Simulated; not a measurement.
The system is CsI.

```
Cs I
1.0
     4.56670    0.00000    0.00000
     0.00000    4.56670    0.00000
     0.00000    0.00000    4.56670
Cs I
1 1
Direct
  0.00000 0.00000 0.00000
  0.50000 0.50000 0.50000
```

| Quantity | Value |
| --- | --- |
| Program | unnamed code |
| Task | relaxation of cell and atoms |
| Functional | LDA |
| Potentials or basis | all-electron LAPW, scalar-relativistic |
| Basis error allowed | 0.001 eV/atom |
| k mesh | 6 × 6 × 6 |
| Occupations | fermi-dirac, width 0.05 eV |
| Spin | no spin polarisation |

At the start: volume 47.62 Å³/atom.

Where does the relaxation end?

Over 6 steps the energy falls by 24.5 meV/atom and the volume is 42.65 Å³/atom (-10.4 %); space group Pm-3m (No. 221, to 0.05 Å).

Step by step:
```csv
step,energy change (eV),largest force (eV/Å),volume (Å³)
1,0.0000,0.0000,95.24
2,-0.0281,0.0000,91.51
3,-0.0470,0.0000,83.57
4,-0.0489,0.0000,85.56
5,-0.0489,0.0000,85.30
6,-0.0489,0.0000,85.30
```

Final structure:
```cif
data_structure
_symmetry_space_group_name_H-M 'P 1'
_symmetry_Int_Tables_number 1
_cell_length_a 4.4021
_cell_length_b 4.4021
_cell_length_c 4.4021
_cell_angle_alpha 90.000
_cell_angle_beta 90.000
_cell_angle_gamma 90.000
_cell_volume 85.30
loop_
_atom_site_label
_atom_site_type_symbol
_atom_site_fract_x
_atom_site_fract_y
_atom_site_fract_z
_atom_site_occupancy
Cs1 Cs 0.00000 0.00000 0.00000 1
I1 I 0.50000 0.50000 0.50000 1
```

Caveat: the volume moved by -10 % from the deposited cell, more than functionals usually miss.

Time and hardware: the LDA cell relaxation behind this (2 atoms in its input) took 15 s on one thread of Arm Neoverse V2, with a peak memory of 0.26 GiB. Command: `dft run input.yaml --threads 1 --pin off --max-ram 3072MiB --backend cpu --events-out ev --progress --plain --runs-dir out`. The host was shared with other jobs. The program was a development build.
